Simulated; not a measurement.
**Stability checks on a candidate for Ni₃Ge**

It was relaxed at this level from a Materials Project cell.

All numbers below come from DFT PBE, scalar-relativistic, plane waves, PAW. Plane waves to 420 eV, a 14×14×14 mesh through Γ for the 4-atom cell and 0.10 eV Gaussian smearing; no spin polarisation.

```cif
data_structure
_symmetry_space_group_name_H-M 'Pm-3m'
_symmetry_Int_Tables_number 221
_cell_length_a 3.5779
_cell_length_b 3.5779
_cell_length_c 3.5779
_cell_angle_alpha 90.000
_cell_angle_beta 90.000
_cell_angle_gamma 90.000
_cell_volume 45.80
loop_
_atom_site_label
_atom_site_type_symbol
_atom_site_symmetry_multiplicity
_atom_site_Wyckoff_symbol
_atom_site_fract_x
_atom_site_fract_y
_atom_site_fract_z
_atom_site_occupancy
Ni1 Ni 3 c 0.50000 0.00000 0.50000 1
Ge1 Ge 1 a 0.00000 0.00000 0.00000 1
```

Energies over the elements count from the elements' standard structures at the same level, with no fitted energy shifts.

Problem. These tests were run: energy against the elements; random kick, then relaxation without symmetry; phonons at Γ. What do they show?

Solution.

```csv
test,result
energy against the elements,−0.28 eV/atom
"random kick, then relaxation without symmetry",returns
phonons at Γ,lowest optical mode 161 cm⁻¹
```

It fails none of these tests. Competing phases weren't compared here. Phonons away from Γ weren't computed.

Trial moments died out on the coarse mesh, so the last step has no spin; another magnetic start might hold. The kick test ran on a coarse mesh. The run for the phonons used a 14×14×14 k mesh and Fermi–Dirac smearing of 0.15 eV.

Wall-clock times, where recorded: PBE single point (4 atoms), 17 s; PBE cell relaxation (2 runs, 4 atoms), 48 to 50 s each; PBE phonon run, 9.4 min. They ran on one thread of Arm Neoverse V2. Launch command: `dft run input.yaml --threads 1 --pin off --max-ram 2560MiB --backend cpu --events-out ev --progress --plain --runs-dir out`. The times give a sense of scale, and aren't a controlled comparison. The hosts were shared, so the times are rough. The program was a development build.
